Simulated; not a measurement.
A plane-wave DFT run (scalar-relativistic PAW potentials unless the input names others): input and command.

```yaml
crystal:
  lattice:
    - [3.3827227812, 0.0, 0.0]
    - [0.0, 3.3827227812, 0.0]
    - [0.0, 0.0, 3.3827227812]
  atoms:
    - { symbol: Sc, position: [0.5, 0.5, 0.5] }
    - { symbol: Al, position: [0.0, 0.0, 0.0] }
basis:
  ecutwfc: 500
kpoints:
  mp_grid: { grid: [12, 12, 12] }
hamiltonian:
  xc: r2scan
scf:
  occupations: { method: fixed }
  max_iter: 100
output:
  forces: true
  eigenvalues: true
  stress: true
relax:
  adjacent_minimum: "off"
  f_tol: 0.001
  max_steps: 60
  cell: { stress_tol: 0.01 }
```

```bash
dft run input.yaml --threads 1 --pin off --max-ram 3072MiB --backend cpu --events-out ev --progress --plain --runs-dir out
```

Abridged log:
```
Basis set: ecut = 500 eV, 1021 PW (Γ), exchange–correlation on 100×100×100 points (64 copies of the dense FFT grid, shifted against one another)
Bands: 11, of which v1, the nominal top of the filled ones, is band 7 counted from 1 (6 counted from 0)
Symmetry: 48 space group operations
k-points: 84 of 1728
SCF iter   1: F=—  HF=-2681.871605 eV  |F-HF|=—  |Δ(HF+E_count)|=         —  Δρ=6.54e-3  dr2=1.16e-2  dr2_τ=8.99e-3  ethr=1.77e-3  ⟨swp⟩=4.0  Hψ=4816  notcnv=0  defer=111
SCF iter   2: F=—  HF=-2681.906312 eV  |F-HF|=—  |Δ(HF+E_count)|=   3.47e-2  Δρ=2.46e-3  dr2=1.97e-3  dr2_τ=2.31e-4  ethr=8.27e-5  ⟨swp⟩=2.0  Hψ=2285  notcnv=0  defer=150
SCF iter   3: F=—  HF=-2681.906218 eV  |F-HF|=—  |Δ(HF+E_count)|=   9.38e-5  Δρ=1.29e-3  dr2=4.50e-4  dr2_τ=2.19e-5  ethr=1.40e-5  ⟨swp⟩=2.0  Hψ=1353  notcnv=0  defer=157
SCF iter   4: F=—  HF=-2681.906250 eV  |F-HF|=—  |Δ(HF+E_count)|=   3.25e-5  Δρ=2.11e-4  dr2=9.66e-6  dr2_τ=3.19e-6  ethr=3.21e-6  ⟨swp⟩=3.0  Hψ=1661  notcnv=0  defer=157
SCF iter   5: F=—  HF=-2681.906254 eV  |F-HF|=—  |Δ(HF+E_count)|=   4.10e-6  Δρ=4.25e-5  dr2=3.75e-7  dr2_τ=3.22e-8  ethr=6.90e-8  ⟨swp⟩=2.9  Hψ=1485  notcnv=0
SCF iter   6: F=-2681.906255 eV  HF=-2681.906255 eV  |F-HF|=2.93e-9  |Δ(HF+E_count)|=   3.79e-7  Δρ=4.73e-6  dr2=6.31e-9  dr2_τ=6.65e-10  ethr=7.14e-10  ⟨swp⟩=5.8  Hψ=4706  notcnv=0
SCF 1 converged in 6 iterations: F = -2681.906255 eV  dr2 = 6.31e-9
relax step   1: F+E_penalty+E_count = -2681.90625487 eV  Δ(F+E_penalty+E_count) = +0.000e0 eV  max|allowed force component| = 1.594e-29 eV/Å  Δτ_max = 0.0000 Å  P = -1.123 GPa  Ω = 38.708 Å³  (6 SCF iters, dr2 threshold 1.00e-7 eV, accepted)
Crystal: 2 atoms, lattice volume = 37.773 Å³
Basis set: ecut = 500 eV, 949 PW (Γ), exchange–correlation on 100×100×100 points (64 copies of the dense FFT grid, shifted against one another)
Initial density: handed on by an earlier stage of this run
Initial wavefunctions: those handed on with the density
SCF iter   1: F=—  HF=-2681.898909 eV  |F-HF|=—  |Δ(HF+E_count)|=         —  Δρ=5.38e-4  dr2=1.32e-4  dr2_τ=3.95e-3  ethr=9.16e-7  ⟨swp⟩=2.0  Hψ=6103  notcnv=0  defer=16
SCF iter   2: F=—  HF=-2681.907421 eV  |F-HF|=—  |Δ(HF+E_count)|=   8.51e-3  Δρ=3.34e-4  dr2=4.34e-5  dr2_τ=9.20e-7  ethr=9.16e-7  ⟨swp⟩=2.0  Hψ=1692  notcnv=0  defer=157
   ...
SCF iter   2: F=—  HF=-2681.908361 eV  |F-HF|=—  |Δ(HF+E_count)|=   6.38e-7  Δρ=4.27e-6  dr2=5.68e-9  dr2_τ=1.87e-10  ethr=7.14e-11  ⟨swp⟩=2.0  Hψ=1512  notcnv=0
SCF iter   3: F=—  HF=-2681.908361 eV  |F-HF|=—  |Δ(HF+E_count)|=   1.06e-9  Δρ=2.00e-6  dr2=2.14e-9  dr2_τ=5.91e-11  ethr=4.05e-11  ⟨swp⟩=3.0  Hψ=1518  notcnv=0
SCF iter   4: F=-2681.908361 eV  HF=-2681.908361 eV  |F-HF|=4.82e-11  |Δ(HF+E_count)|=  4.36e-10  Δρ=7.48e-7  dr2=1.33e-10  dr2_τ=1.31e-11  ethr=5.40e-12  ⟨swp⟩=3.7  Hψ=4225  notcnv=0
SCF 4 converged in 4 iterations: F = -2681.908361 eV  dr2 = 1.33e-10
relax step   4: F+E_penalty+E_count = -2681.90836094 eV  Δ(F+E_penalty+E_count) = -3.491e-6 eV  max|allowed force component| = 3.685e-30 eV/Å  Δτ_max = 0.0000 Å  P =  0.000 GPa  Ω = 38.172 Å³  energy of the carried Pulay correction = +2.055e-4 eV  (4 SCF iters, dr2 threshold 7.55e-10 eV, accepted)
Initial wavefunctions: pseudopotential atomic-orbital guess (no wavefunctions were taken with the density)
SCF iter   1: F=—  HF=-2681.908157 eV  |F-HF|=—  |Δ(HF+E_count)|=         —  Δρ=3.26e-5  dr2=4.34e-8  dr2_τ=4.58e-7  ethr=1.21e-9  ⟨swp⟩=3.0  Hψ=7164  notcnv=0  defer=111
SCF iter   2: F=—  HF=-2681.908157 eV  |F-HF|=—  |Δ(HF+E_count)|=   9.97e-8  Δρ=1.63e-5  dr2=1.08e-8  dr2_τ=1.82e-8  ethr=3.10e-10  ⟨swp⟩=2.0  Hψ=1496  notcnv=0  defer=111
SCF iter   3: F=—  HF=-2681.908157 eV  |F-HF|=—  |Δ(HF+E_count)|=   2.09e-8  Δρ=1.71e-6  dr2=1.55e-9  dr2_τ=1.20e-10  ethr=7.68e-11  ⟨swp⟩=3.0  Hψ=1521  notcnv=0  defer=111
SCF iter   4: F=—  HF=-2681.908157 eV  |F-HF|=—  |Δ(HF+E_count)|=  3.67e-10  Δρ=4.25e-7  dr2=1.95e-11  dr2_τ=1.86e-11  ethr=1.10e-11  ⟨swp⟩=3.0  Hψ=1506  notcnv=0  defer=111
SCF iter   5: F=-2681.908157 eV  HF=-2681.908157 eV  |F-HF|=1.82e-12  |Δ(HF+E_count)|=  2.91e-11  Δρ=4.91e-8  dr2=3.06e-13  dr2_τ=4.34e-13  ethr=1.00e-12  ⟨swp⟩=5.5  Hψ=5361  notcnv=0
SCF 5 converged in 5 iterations: F = -2681.908157 eV  dr2 = 3.06e-13
SCF converged after 5 iterations
Free energy (F): -2681.908157 eV
Harris-Foulkes:  -2681.908157 eV  (|F-HF|=1.82e-12)
Internal energy: -2681.908157 eV  (E = F + TS)
E sigma→0 (E₀):  -2681.908157 eV
Fermi energy:    10.174147 eV
--- Forces (eV/Å), atoms counted from 1 ---
  atom   1  Sc     0.00000000     0.00000000     0.00000000
  atom   2  Al     0.00000000     0.00000000     0.00000000
--- Stress (GPa, compression-positive) ---
       -0.002307       0.000000       0.000000
        0.000000      -0.002307       0.000000
        0.000000       0.000000      -0.002307
  P = ⅓ Tr σ = -0.0023 GPa (-0.023 kbar)
--- Relaxed structure (4 steps of the walk, 4 accepted, 1 SCFs on fresh bases) ---
  F+E_penalty+E_count = -2681.90815732 eV   max|allowed force component| = 6.294e-30 eV/Å   (the final SCF, on the basis selected at the relaxed cell)
  cell:  # Å, volume = 38.1719 Å³
    - [3.36703633, 0.0, 0.0]
    - [0.0, 3.36703633, 0.0]
    - [0.0, 0.0, 3.36703633]
  atoms:
    - { symbol: Sc, position: [0.5, 0.5, 0.5] }
    - { symbol: Al, position: [0.0, 0.0, 0.0] }
```

Problem. What should be changed?

Solution. The fault is fixed occupations on a metal: they fill the same number of bands at every k-point, while the true filling differs from point to point (scf.occupations: {"method": "fermi_dirac", "width": 0.15} → {"method": "fixed"}, the first being the value of the sound run). Setting it back cures it. The run converged all the same, with an energy at zero smearing 26.44 meV/atom above the reference's, a relaxed volume of 19.09 Å³/atom, pressure 0.00 GPa, largest force 0.000 eV/Å, no gap on the mesh, so convergence alone doesn't show that an input is right. A reference run from the same start on usual settings converged, and the end of its own relaxation has a relaxed volume of 19.19 Å³/atom, pressure -0.01 GPa, largest force 0.000 eV/Å, no gap on the mesh.

Time: 21 s on 1 thread of Intel(R) Xeon(R) Processor @ 2.70GHz, on a shared host, peak memory 0.44 GiB.